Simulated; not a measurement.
**How far is PAW off for LaP?**

```xyz
2
Lattice="0.0000 3.0125 3.0125 3.0125 0.0000 3.0125 3.0125 3.0125 0.0000" Properties=species:S:1:pos:R:3 pbc="T T T"
La    0.0000    0.0000    0.0000
P     3.0125    3.0125    3.0125
```

Atoms are numbered in the order listed.

The cell is COD entry 1538844, as deposited and not checked against the literature; nothing was relaxed.

Spin–orbit coupling is left out, though it moves levels of the heavy atoms by tenths of an eV or more.

All numbers are computed: DFT, PBE, PAW with the program's default frozen-core files, scalar-relativistic; DFT, PBE, all-electron PAW with datasets made for the crystal, scalar-relativistic; DFT, PBE, all-electron LAPW, scalar-relativistic.

For PAW: a Γ-centred 10×10×10 k mesh, Fermi–Dirac smearing of 0.03 eV, cutoff 420 eV, no spin polarisation. The crystal-made all-electron datasets (AE datasets) take a cutoff of 260 eV at this cell. LAPW targets a basis error of 1 meV/atom. The runs share mesh, smearing and spin set-up. Plane-wave (PAW) pressures include the program's estimate of the Pulay term.

Stress and pressure are positive in compression.

Levels count from the Fermi level.

```tsv
quantity	PAW	AE datasets	LAPW
pressure (GPa)	1.04	1.06	1.05
highest filled level at K (eV)	-0.922	-0.923	-0.923
lowest empty level at K (eV)	1.372	1.374	1.374
highest filled level at Γ (eV)	-9.172	-9.173	-9.173
lowest empty level at Γ (eV)	0.082	0.082	0.082
highest filled level at U (eV)	-0.922	-0.923	-0.923
lowest empty level at U (eV)	1.372	1.374	1.374
```

Timing: 3 timed runs behind this (inputs of 2 atoms) needed 12 to 19 s of wall time each, on one thread of Arm Neoverse V1. Launch command: `dft run input.yaml --threads 1 --pin off --max-ram 2048MiB --backend cpu --events-out ev --progress --plain --runs-dir out`. The hosts were shared, so the times are rough. The program was a development build.
